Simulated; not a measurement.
**SnSe2: the effect of target pressure**

SnSe2:

```xyz
3
Lattice="3.8110 0.0000 0.0000 -1.9055 3.3004 0.0000 0.0000 0.0000 6.1360" Properties=species:S:1:pos:R:3 pbc="T T T"
Sn    0.0000    0.0000    0.0000
Se    1.9055    1.1001    4.6081
Se    0.0000    2.2003    1.5279
```

Alike in all runs:

| Property | Result |
| --- | --- |
| Program | unnamed code |
| Task | relaxation of cell and atoms |
| Functional | PBEsol |
| Potentials or basis | built-in PAW |
| Cutoff | 420 eV (not typed: the program's choice for these potentials) |
| k mesh | 8 × 8 × 5 |
| Occupations | fermi-dirac, width 0.05 eV |
| Spin | no spin polarisation |

Each run relaxes the cell or the atoms first.

One run gave: relaxed volume 21.35 Å³/atom. Which target pressure did it use?
A. 2 GPa
B. 5 GPa
C. 0 GPa
D. 10 GPa
E. 30 GPa

D.

```csv
target pressure,relaxed volume (Å³/atom)
0 GPa,25.89
2 GPa,24.17
5 GPa,22.77
10 GPa,21.35
20 GPa,19.63
30 GPa,18.45
```

Caveats: the plane-wave basis is chosen anew once the cell has moved, so the energies of steps on either side of that aren't comparable; this functional lacks dispersion, which binds the layers, so the pressure and a relaxed spacing across them are unreliable; the PAW data sets come from PBE, with cores solved anew for the run's functional, which leaves a small shift of forces and pressure; the volume moved by over 15 % (some runs).

Run times: 6 timed runs behind this (PBEsol cell relaxation; inputs of 3 atoms) needed 14 to 29 s of wall time each (median 23 s), on 2 threads of Arm Neoverse V1. Launch command: `dft run input.yaml --threads 2 --pin off --max-ram 5632MiB --backend cpu --events-out ev --progress --plain --runs-dir out`. The hosts were shared with other jobs. The program was a development build.
